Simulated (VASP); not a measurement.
Crystal: TiClO.

```
CELL_PARAMETERS angstrom
3.38000 0.00000 0.00000
0.00000 3.79000 0.00000
0.00000 0.00000 8.03000
ATOMIC_POSITIONS crystal
Ti 0.50000 0.00000 0.87800
Ti 0.00000 0.50000 0.12200
Cl 0.00000 0.00000 0.68000
Cl 0.50000 0.50000 0.32000
O 0.00000 0.00000 0.06500
O 0.50000 0.50000 0.93500
```

```yaml
Program: VASP 6.6.1
Task: relaxation of cell and atoms
Functional: PBEsol
Potentials_or_basis: VASP PAW PBE potentials, release 64 (Ti_sv, Cl, O)
Cutoff: 600 eV
k_mesh: 6 × 5 × 3
Occupations: fermi-dirac, width 0.05 eV
Spin: no spin polarisation
```

At the start: pressure -1.7 GPa; volume 17.14 Å³/atom.

**Question.** Where does the relaxation end?

**Answer.** Over 19 steps the energy falls by 113.4 meV/atom and the volume is 16.37 Å³/atom (-4.5 %); space group Pmmn (No. 59, to 0.05 Å).

The path:
| step | energy change (eV) | largest force (eV/Å) | pressure (GPa) | volume (Å³) |
| --- | --- | --- | --- | --- |
| 1 | 0.0000 | 1.7679 | -1.68 | 102.87 |
| 2 | -0.2285 | 0.3177 | 0.55 | 100.17 |
| 3 | -0.2358 | 0.1132 | 0.08 | 100.57 |
| 4 | -0.4011 | 0.3883 | 0.03 | 99.37 |
| 5 | -0.4144 | 0.5494 | 0.32 | 98.89 |
| 6 | -0.4575 | 0.5499 | -0.45 | 99.26 |
| 7 | -0.4597 | 0.7055 | -0.63 | 99.36 |
| 8 | -0.4947 | 0.7484 | -0.55 | 99.11 |
| 9 | -0.5838 | 0.6577 | -0.59 | 98.35 |
| 10 | -0.4912 | 1.2596 | -1.03 | 96.75 |
| 11 | -0.5995 | 0.5767 | -0.64 | 97.95 |
| 12 | -0.6351 | 0.2915 | 0.73 | 96.99 |
| 13 | -0.6359 | 0.2729 | 0.99 | 96.83 |
| 14 | -0.6651 | 0.1674 | 0.48 | 97.51 |
| 15 | -0.6783 | 0.1281 | -0.10 | 98.42 |
| 16 | -0.6792 | 0.0830 | 0.04 | 98.18 |
| 17 | -0.6794 | 0.0844 | 0.00 | 98.25 |
| 18 | -0.6802 | 0.0428 | 0.08 | 98.25 |
| 19 | -0.6803 | 0.0191 | 0.07 | 98.25 |

Final structure:
```
Ti Cl O
1.0
     3.22879    0.00000    0.00000
     0.00000    4.01806    0.00000
     0.00000    0.00000    7.57299
Ti Cl O
2 2 2
Direct
  0.50000 0.00000 0.91505
  0.00000 0.50000 0.08495
  0.00000 0.00000 0.67917
  0.50000 0.50000 0.32083
  0.00000 0.00000 0.07663
  0.50000 0.50000 0.92337
```

Caveat: the PAW data sets were made with another functional, which shifts forces and pressure a little; this functional lacks dispersion, which binds the layers, so the pressure and a relaxed spacing across them are unreliable.

The PBEsol cell relaxation behind this (6 atoms in its input) took 16 min of wall time on one MPI rank of Intel Xeon Platinum 8488C (Sapphire Rapids). Launch command: `mpirun -np 1 vasp_std > vasp.out`. The host was shared, so the time is rough.
